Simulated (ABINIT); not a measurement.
# HfS (P-6m2) in ABINIT: convergence with pawecutdg

Aim: find how far pawecutdg must go before the results for HfS settle, at PBE. This setting moves, with any that are tied to it; all else stays.

Program: ABINIT 10.8.3 (patched build). These are calculated values, not measurements. Logs are shortened: lines on timing, memory, paths and dates and some standing lists are left out, and cuts for length are marked. The log counts tension as positive stress, the text compression.

### 1 Starting point

Symmetry: P-6m2, No. 187, hexagonal system. The conventional cell has a = 3.385 Å, b = 3.385 Å, c = 3.429 Å, α = 90.00°, β = 90.00°, γ = 120.00°. Around Hf (site symmetry -6m2) lie 6 S at 2.60 Å. Around S (site symmetry -6m2) lie 6 Hf at 2.60 Å.

The cell comes from a database or a generator and needn't be the stable form of this composition.

### 2 With pawecutdg 20 Ha

The input, run.abi:

```
# Pseudopotentials
pp_dirpath "./"
pseudos "Hf.GGA_PBE-JTH.xml, S.GGA_PBE-JTH.xml"

# Structure
acell 3*1.0 Angstrom
rprim
     3.3851959966     0.0000000000     0.0000000000
    -1.6925979983     2.9316657298     0.0000000000
     0.0000000000     0.0000000000     3.4292359600
ntypat 2
znucl 72 16
natom 2
typat 1 2
xcart
     0.0000000000     0.0000000000     0.0000000000
     1.6925979985     0.9772219098     1.7146179800 Angstrom

# Plane-wave basis
ecut 20.0
pawecutdg 20.0
pawxcdev 0

# k points
kptopt 1
ngkpt 9 9 8
nshiftk 1
shiftk 0.0 0.0 0.0

# Exchange and correlation
ixc 11

# Bands and occupations
nband 13
occopt 3
tsmear 0.00367493

# SCF cycle
nstep 100
tolvrs 1.0e-9

# Output
iomode 3
prtwf 0
prtden 0
prteig 0
prtebands 0
enunit 1
```

Potentials or basis: JTH PAW PBE v2.0.

Command:

```console
> abinit run.abi > log 2>&1
```

run.abo:

```text
.Version 10.8.3 of ABINIT
 Symmetries : space group P-6 m 2 (#187); Bravais hP (primitive hexag.)
================================================================================
 Values of the parameters that define the memory need of the present run
     intxc =       0    ionmov =       0      iscf =      17    lmnmax =      18
     lnmax =       6     mgfft =      30  mpssoang =       3    mqgrid =    3001
     natom =       2  nloc_mem =       2    nspden =       1   nspinor =       1
    nsppol =       1      nsym =      12    n1xccc =       1    ntypat =       2
    occopt =       3   xclevel =       2
       mpw =         997          nfft =       21870          nkpt =          60
 PAW method is used; the additional fine FFT grid is defined by:
   mgfftf=        30    nfftf =     21870
================================================================================
================================================================================

--------------------------------------------------------------------------------
------------- Echo of variables that govern the present computation ------------
--------------------------------------------------------------------------------
 -outvars: echo values of preprocessed input variables --------
            acell      1.8897261259E+00  1.8897261259E+00  1.8897261259E+00 Bohr
              amu      1.78490000E+02  3.20660000E+01
             ecut      2.00000000E+01 Hartree
           enunit           1
                       outvar_i_n : Printing only first  50 k-points.
              ixc          11
                       outvar_i_n : Printing only first  50 k-points.
         kptrlatt        9    0    0      0    9    0      0    0    8
          kptrlen      5.18425343E+01
            natom           2
            nband          13
            ngfft          27      27      30
          ngfftdg          27      27      30
             nkpt          60
            nstep         100
             nsym          12
           ntypat           2
                       prtocc : prtvol=0, do not print more k-points.
           occopt           3
        pawecutdg      2.00000000E+01 Hartree
         pawxcdev           0
           prtden           0
        prtebands           0
           prteig           0
            prtwf           0
            rprim      3.3851959966E+00  0.0000000000E+00  0.0000000000E+00
                      -1.6925979983E+00  2.9316657298E+00  0.0000000000E+00
                       0.0000000000E+00  0.0000000000E+00  3.4292359600E+00
          spgroup         187
           tolvrs      1.00000000E-09
           tsmear      3.67493000E-03 Hartree
            typat      1  2
           useylm           1
                       outvars : Printing only first  50 k-points.
           xangst      0.0000000000E+00  0.0000000000E+00  0.0000000000E+00
                       1.6925979983E+00  9.7722190993E-01  1.7146179800E+00
            xcart      0.0000000000E+00  0.0000000000E+00  0.0000000000E+00
                       3.1985466580E+00  1.8466817740E+00  3.2401583928E+00
             xred      0.0000000000E+00  0.0000000000E+00  0.0000000000E+00
                       6.6666666667E-01  3.3333333333E-01  5.0000000000E-01
            znucl       72.00000   16.00000

================================================================================

 chkinp: Checking input parameters for consistency.

================================================================================
== DATASET  1 ==================================================================

--- !DatasetInfo
iteration_state: {dtset: 1, }
dimensions: {natom: 2, nkpt: 60, mband: 13, nsppol: 1, nspinor: 1, nspden: 1, mpw: 997, }
cutoff_energies: {ecut:  20.0, pawecutdg:  20.0, }
electrons: {nelect:   1.80000000E+01, charge:   0.00000000E+00, occopt:   3.00000000E+00, tsmear:   3.67493000E-03, }
meta: {optdriver: 0, ionmov: 0, optcell: 0, iscf: 17, paral_kgb: 0, }
...

 Exchange-correlation functional for the present dataset will be:
  GGA: Perdew-Burke-Ernzerhof functional - ixc=11
  J.P.Perdew, K.Burke, M.Ernzerhof, PRL 77, 3865 (1996)

 Real(R)+Recip(G) space primitive vectors, cartesian coordinates (Bohr,Bohr^-1):
[... 80 lines left out ...]
- [  0.00000000E+00,   0.00000000E+00,  -7.87590615E-05, ]
pressure_GPa:   1.9492E+00
xred      :
- [  0.0000E+00,   0.0000E+00,   0.0000E+00, Hf]
- [  6.6667E-01,   3.3333E-01,   5.0000E-01,  S]
cartesian_forces: # hartree/bohr
- [  3.36733587E-28,   1.94413227E-28,  -0.00000000E+00, ]
- [ -3.36733587E-28,  -1.94413227E-28,  -0.00000000E+00, ]
force_length_stats: {min:   3.88826454E-28, max:   3.88826454E-28, mean:   3.88826454E-28, }
...

 Integrated electronic density in atomic spheres:
 ------------------------------------------------
 Atom  Sphere_radius  Integrated_density
    1        2.41119          9.52625585
    2        1.90380          3.67965634

================================================================================

 ----iterations are completed or convergence reached----

 Mean square residual over all n,k,spin=   63.408E-07; max=  97.652E-05
 reduced coordinates (array xred) for    2 atoms
       0.000000000000      0.000000000000      0.000000000000
       0.666666666667      0.333333333333      0.500000000000
 rms dE/dt=  1.7588E-27; max dE/dt=  0.0000E+00; dE/dt below (all hartree)
    1      -0.000000000000      0.000000000000      0.000000000000
    2       0.000000000000      0.000000000000      0.000000000000

 cartesian coordinates (angstrom) at end:
    1      0.00000000000000     0.00000000000000     0.00000000000000
    2      1.69259799830000     0.97722190993333     1.71461798000000

 cartesian forces (hartree/bohr) at end:
    1      0.00000000000000     0.00000000000000    -0.00000000000000
    2     -0.00000000000000    -0.00000000000000    -0.00000000000000
 frms,max,avg= 2.2448906E-28 3.3673359E-28   0.000E+00  0.000E+00  0.000E+00 h/b

 cartesian forces (eV/Angstrom) at end:
    1      0.00000000000000     0.00000000000000    -0.00000000000000
    2     -0.00000000000000    -0.00000000000000    -0.00000000000000
 frms,max,avg= 1.1543691E-26 1.7315537E-26   0.000E+00  0.000E+00  0.000E+00 e/A
 length scales=  1.889726125908  1.889726125908  1.889726125908 bohr
              =  1.000000000000  1.000000000000  1.000000000000 angstroms
 Fermi (or HOMO) energy (eV) =   4.16830   Average Vxc (eV)= -11.84390
 Eigenvalues (   eV  ) for nkpt=  60  k points:
 kpt#   1, nband= 13, wtk=  0.00154, kpt=  0.0000  0.0000  0.0000 (reduced coord)
 -58.46044  -27.20084  -26.93999  -26.93999  -12.17730    0.12697    0.12697    0.31255
   1.05020    5.70945    6.76077    6.77560    7.12272
 prteigrs : prtvol=0 or 1, do not print more k-points.

--- !EnergyTerms
iteration_state     : {dtset: 1, }
comment             : Components of total free energy in Hartree
kinetic             :  9.99793420695588E+00
hartree             :  7.16028442356473E+00
xc                  : -1.28042064350980E+01
Ewald energy        : -5.04323222386024E+01
psp_core            :  7.52902449285151E+00
local_psp           : -3.93617144890319E+00
PAW spherical_terms : -1.79845360289979E+01
internal            : -6.04699930282294E+01
'-kT*entropy'       : -1.97686347137709E-04
total_energy        : -6.04701907145765E+01
total_energy_eV     : -1.64547771590248E+03
...

--- !EnergyTermsDC
iteration_state     : {dtset: 1, }
comment             : '"Double-counting" decomposition of free energy'
band_energy         : -1.12136699000436E+01
Ewald energy        : -5.04323222386024E+01
psp_core            :  7.52902449285151E+00
xc_dc               : -1.21350356261855E+01
PAW spherical_terms :  5.78199730191605E+00
internal            : -6.04700059700640E+01
'-kT*entropy'       : -1.97686347137709E-04
total_energy_dc     : -6.04702036564111E+01
total_energy_dc_eV  : -1.64547806806773E+03
...

--- !EnergyTermsWithPAWCore
iteration_state     : {dtset: 1, }
comment             : 'Components of total free energy, including PAW core contributions'
Total energy        : -1.54777935156275E+04
Total energy DC     : -1.54777935285694E+04
Total energy (eV)   : -4.21172217589281E+05
Total energy DC (eV): -4.21172217941446E+05
...

 Cartesian components of stress tensor (hartree/bohr^3)
  sigma(1 1)= -6.00005000E-05  sigma(3 2)=  0.00000000E+00
  sigma(2 2)= -6.00004990E-05  sigma(3 1)=  0.00000000E+00
  sigma(3 3)= -7.87590615E-05  sigma(2 1)=  0.00000000E+00

-Cartesian components of stress tensor (GPa)         [Pressure=  1.9492E+00 GPa]
- sigma(1 1)= -1.76527565E+00  sigma(3 2)=  0.00000000E+00
- sigma(2 2)= -1.76527563E+00  sigma(3 1)=  0.00000000E+00
- sigma(3 3)= -2.31717159E+00  sigma(2 1)=  0.00000000E+00

== END DATASET(S) ==============================================================
================================================================================

 -outvars: echo values of variables after computation  --------
            acell      1.8897261259E+00  1.8897261259E+00  1.8897261259E+00 Bohr
           etotal     -6.0470203656E+01
            fcart      3.3673358697E-28  1.9441322709E-28 -0.0000000000E+00
                      -3.3673358697E-28 -1.9441322709E-28 -0.0000000000E+00
            rprim      3.3851959966E+00  0.0000000000E+00  0.0000000000E+00
                      -1.6925979983E+00  2.9316657298E+00  0.0000000000E+00
                       0.0000000000E+00  0.0000000000E+00  3.4292359600E+00
           strten     -6.0000499960E-05 -6.0000498955E-05 -7.8759061473E-05
                       0.0000000000E+00  0.0000000000E+00  0.0000000000E+00
           xangst      0.0000000000E+00  0.0000000000E+00  0.0000000000E+00
                       1.6925979983E+00  9.7722190993E-01  1.7146179800E+00
             xred      0.0000000000E+00  0.0000000000E+00  0.0000000000E+00
                       6.6666666667E-01  3.3333333333E-01  5.0000000000E-01
 Calculation completed.
```

It took 21 s on 1 thread of Arm Neoverse V2, shared host; peak memory 0.11 GiB.

Results:

```
Free energy                                           : -1645.4781 eV
Pressure                                              : 1.9 GPa
Band gap on the k mesh                                : none (metal or under the smearing width)
Valence electrons inside the program's atomic spheres : Hf 9.53; S 3.68
```

### 3 With pawecutdg 24

run.abi: that of step 2 with these lines changed.

```diff
@@ -20,3 +20,3 @@
 ecut 20.0
-pawecutdg 20.0
+pawecutdg 24.0
 pawxcdev 0
```

Potentials or basis: JTH PAW PBE v2.0.

Command:

```console
> abinit run.abi > log 2>&1
```

Run time: 20 s. Hardware: 1 thread of Arm Neoverse V2, shared host; peak memory 0.11 GiB.

It converged, with:

| Property | Result |
| --- | --- |
| Free energy | -1645.4766 eV |
| Pressure | 1.6 GPa |
| Band gap on the k mesh | none (metal or under the smearing width) |
| Valence electrons inside the program's atomic spheres | Hf 9.53; S 3.68 |

### 4 With pawecutdg 30

run.abi: that of step 3 with these lines changed.

```diff
@@ -20,3 +20,3 @@
 ecut 20.0
-pawecutdg 24.0
+pawecutdg 30.0
 pawxcdev 0
```

Command:

```console
> abinit run.abi > log 2>&1
```

It took 20 s on 1 thread of Arm Neoverse V2, shared host; peak memory 0.11 GiB.

The run converged. Its results:

```
Free energy                                           : -1645.4745 eV
Pressure                                              : 1.7 GPa
Band gap on the k mesh                                : none (metal or under the smearing width)
Valence electrons inside the program's atomic spheres : Hf 9.54; S 3.67
```

### 5 With pawecutdg 36

run.abi: that of step 4 with these lines changed.

```diff
@@ -20,3 +20,3 @@
 ecut 20.0
-pawecutdg 30.0
+pawecutdg 36.0
 pawxcdev 0
```

Command:

```console
> abinit run.abi > log 2>&1
```

It took 21 s on 1 thread of Arm Neoverse V2, shared host; peak memory 0.12 GiB.

It converged, with:

```yaml
Free_energy: -1645.4754 eV
Pressure: 1.7 GPa
Band_gap_on_the_k_mesh: none (metal or under the smearing width)
Valence_electrons_inside_the_program's_atomic_spheres: Hf 9.55; S 3.69
```

### 6 With pawecutdg 44

run.abi: that of step 5 with these lines changed.

```diff
@@ -20,3 +20,3 @@
 ecut 20.0
-pawecutdg 36.0
+pawecutdg 44.0
 pawxcdev 0
```

Potentials or basis: JTH PAW PBE v2.0.

Command:

```console
> abinit run.abi > log 2>&1
```

Run time: 21 s. Hardware: 1 thread of Arm Neoverse V2, shared host; peak memory 0.12 GiB.

It converged, with:

- Free energy: -1645.4751 eV
- Pressure: 1.7 GPa
- Band gap on the k mesh: none (metal or under the smearing width)
- Valence electrons inside the program's atomic spheres: Hf 9.55; S 3.68

### 7 With pawecutdg 54

run.abi: that of step 6 with these lines changed.

```diff
@@ -20,3 +20,3 @@
 ecut 20.0
-pawecutdg 44.0
+pawecutdg 54.0
 pawxcdev 0
```

Command:

```console
> abinit run.abi > log 2>&1
```

Run time: 22 s. Hardware: 1 thread of Arm Neoverse V2, shared host; peak memory 0.13 GiB.

It converged, with:

```yaml
Free_energy: -1645.4749 eV
Pressure: 1.7 GPa
Band_gap_on_the_k_mesh: none (metal or under the smearing width)
Valence_electrons_inside_the_program's_atomic_spheres: Hf 9.55; S 3.68
```

### 8 With pawecutdg 66

run.abi: that of step 7 with these lines changed.

```diff
@@ -20,3 +20,3 @@
 ecut 20.0
-pawecutdg 54.0
+pawecutdg 66.0
 pawxcdev 0
```

Command:

```console
> abinit run.abi > log 2>&1
```

Run time: 21 s. Hardware: 1 thread of Arm Neoverse V2, shared host; peak memory 0.14 GiB.

The run converged. Its results:

```
Free energy                                           : -1645.4747 eV
Pressure                                              : 1.7 GPa
Band gap on the k mesh                                : none (metal or under the smearing width)
Valence electrons inside the program's atomic spheres : Hf 9.55; S 3.66
```

### 9 Result

| pawecutdg | energy less the tightest run, at zero smearing (meV/atom) | pressure (GPa) | SCF cycles | CPU time (s) | peak memory (GiB) |
| --- | --- | --- | --- | --- | --- |
| 20 Ha | -1.68 | 1.95 | 10 | 21 | 0.11 |
| 24 | -0.92 | 1.62 | 10 | 20 | 0.11 |
| 30 | 0.12 | 1.74 | 10 | 20 | 0.11 |
| 36 | -0.32 | 1.70 | 10 | 21 | 0.12 |
| 44 | -0.18 | 1.68 | 10 | 21 | 0.12 |
| 54 | -0.07 | 1.67 | 10 | 22 | 0.13 |
| 66 | 0.00 | 1.68 | 10 | 21 | 0.14 |

Against the tightest run, the energy stays within 1 meV/atom from 24 on; the pressure stays within 0.1 GPa from 24 on. The tightest run that finished is the yardstick and may itself not be fully converged.
